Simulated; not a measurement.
**Energy ranking of Pb structures**

These are results of an electronic-structure code, DFT PBEsol, scalar-relativistic, plane waves, PAW, not measurements. All cells share a 420 eV cutoff and Γ-centred k meshes spaced at most 0.3 Å⁻¹ (0.19 for metals, 2π included).

All energies are static (0 K, no zero-point motion). Larger cells and other orderings weren't all tried, so the list isn't exhaustive. For metals, differences of a few meV/atom aren't resolved. Spin–orbit coupling is left out. No run is spin-polarised.

| # | started from | space group | atoms | V (Å³/atom) | ΔE (meV/atom) | gap on mesh (eV) |
| --- | --- | --- | --- | --- | --- | --- |
| 1 | database cell | Fm-3m (No. 225) | 1 | 30.0 | 0 | 0.00 |
| 2 | database cell | P6_3/mmc (No. 194) | 4 | 30.0 | 6 | 0.00 |
| 3 | database cell | P6_3/mmc (No. 194) | 2 | 29.9 | 10 | 0.00 |
| 4 | samarium (9R) type | R-3m (No. 166) | 3 | 30.0 | 13 | 0.00 |
| 5 | database cell | Im-3m (No. 229) | 1 | 29.9 | 43 | 0.00 |
| 6 | omega type | P6/mmm (No. 191) | 3 | 30.1 | 55 | 0.00 |
| 7 | beta-tungsten (A15) type | Pm-3n (No. 223) | 8 | 30.7 | 76 | 0.00 |
| 8 | black phosphorus type, changed | Fmmm (No. 69) | 2 | 31.0 | 76 | 0.00 |
| 9 | simple hexagonal type | P6/mmm (No. 191) | 1 | 31.1 | 109 | 0.00 |
| 10 | database cell | I4/mcm (No. 140) | 6 | 31.6 | 116 | 0.00 |
| 11 | alpha-gallium type, changed | Fmmm (No. 69) | 2 | 32.0 | 122 | 0.00 |
| 12 | beta-tin type | I4_1/amd (No. 141) | 2 | 31.2 | 142 | 0.00 |
| 13 | simple cubic type | Pm-3m (No. 221) | 1 | 32.2 | 200 | 0.00 |
| 14 | trigonal selenium type, changed | R-3m (No. 166) | 1 | 32.2 | 201 | 0.00 |
| 15 | alpha-boron type | R-3m (No. 166) | 12 | 41.8 | 223 | 0.00 |
| 16 | diamond type | Fd-3m (No. 227) | 2 | 41.2 | 330 | 0.00 |

The lowest structure: Space group Fm-3m (No. 225), cubic, a = 4.934 Å. Pb is coordinated by 12 Pb at 3.49 Å.

Space group Fm-3m (No. 225). a = 4.934 Å, b = 4.934 Å, c = 4.934 Å, α = 90.00°, β = 90.00°, γ = 90.00°
```csv
atom,site,symmetry,x,y,z
Pb,4a,m-3m,0.0000,0.0000,0.0000
```

The second: Space group P6_3/mmc (No. 194), hexagonal, a = 3.483 Å, c = 11.413 Å. Pb on Wyckoff site a (2 atoms of the primitive cell) has 12 Pb at 3.48–3.49 Å; Pb on Wyckoff site c (2 atoms of the primitive cell) has 12 Pb at 3.48–3.49 Å.

Run times: 29 of the runs behind this (PBEsol cell relaxation) needed 2 s to 7.6 min of wall time each (median 39 s), on 1 to 4 threads of various AMD EPYC, Arm Neoverse and Intel Xeon processors (where recorded). Some hosts were shared, and the program was a development build.
